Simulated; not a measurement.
**Clamped-ion strain scan in MoSe2**

These are results of DFT PBE+D3(BJ), scalar-relativistic, plane waves, PAW, not measurements. Cutoff 420 eV, Γ-centred 9×9×2 k-points, Gaussian smearing of 0.05 eV. No spin polarisation. Energies are free energies at this smearing, counted from the undisturbed cell; pressure is positive in compression.

The starting cell (relaxed at this level; this form isn't the usual structure):

```
CELL_PARAMETERS angstrom
3.28285 0.00000 0.00000
-1.64143 2.84304 0.00000
0.00000 0.00000 17.57792
ATOMIC_POSITIONS crystal
Mo 0.00000 0.00000 0.00000
Se 0.33333 0.66667 0.09528
Se 0.33333 0.66667 0.90472
```

The cell is strained by ε times the Voigt pattern (0, 0, 0, 1, 0, 0) (xx, yy, zz, yz, xz, xy; engineering shear) with fractional coordinates fixed.

```tsv
ε	ΔE (meV/atom)
-0.1500	169.6
-0.0750	41.8
0.0000	0.0
0.0375	10.4
0.1125	94.6
```

**Question.** Predict the gap on the mesh (eV) at each point.

**Answer.**
```
      ε  gap on the mesh (eV)
-0.1500                  1.42
-0.0750                  1.52
 0.0000                  1.55
 0.0375                  1.55
 0.1125                  1.48
```

Cost: 5 runs of about 1.4 core-minutes in all, on Intel Xeon Platinum 8259CL (Skylake/Cascade Lake) (shared hosts).